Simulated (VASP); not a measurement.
Write the native input for VASP 6.6.1 that does the following.

| Property | Result |
| --- | --- |
| Task | single point |
| Functional | PBE |
| Potentials or basis | VASP PAW PBE potentials, release 64 (Yb, H) |
| Cutoff | 520 eV |
| k mesh | 16 × 16 × 16 |
| Occupations | gaussian, width 0.1 eV |
| Spin | no spin polarisation |
| Dipole correction | no |
| Further INCAR settings | ALGO = Normal; EDIFF = 1e-06; NBANDS = 22 |

The structure of YbH3 lies in POSCAR:

```
YbH3
1.0
    0.0000000000      2.5407171146      2.5407171146
    2.5407171146      0.0000000000      2.5407171146
    2.5407171146      2.5407171146      0.0000000000
Yb H
1 3
Direct
    0.0000000000      0.0000000000      0.0000000000
    0.7500000000      0.7500000000      0.7500000000
    0.2500000000      0.2500000000      0.2500000000
    0.5000000000      0.5000000000      0.5000000000
```

The cell comes from a database or a generator and needn't be the stable form of this composition.

These files were run (other wordings do the same):

INCAR

```
  ALGO = Normal
  EDIFF = 1E-6
  ENCUT = 520
  GGA = PE
  ISIF = 2
  ISMEAR = 0
  LASPH = T
  LCHARG = F
  LREAL = F
  LWAVE = F
  NBANDS = 22
  NELM = 80
  PREC = Accurate
  SIGMA = 0.1
```

KPOINTS

```
k-points
0
Gamma
  16 16 16
```

Potentials or basis: VASP PAW PBE potentials, release 64 (Yb, H).

The run is started by

```bash
$ cat potpaw_PBE.64/Yb/POTCAR potpaw_PBE.64/H/POTCAR > POTCAR
$ mpirun -np 1 vasp_std > vasp.out
```

Results of the run:

The pressure is -0.2 GPa and the band gap on the k mesh is none (metal or under the smearing width).

Caveat: without U or exact exchange the f levels are misplaced, which can close gaps and shift moments and volumes.

It took 3.4 min on 1 thread of AMD EPYC 7R43 64-Core Processor (Zen 3), on a shared host, peak memory 0.22 GiB.
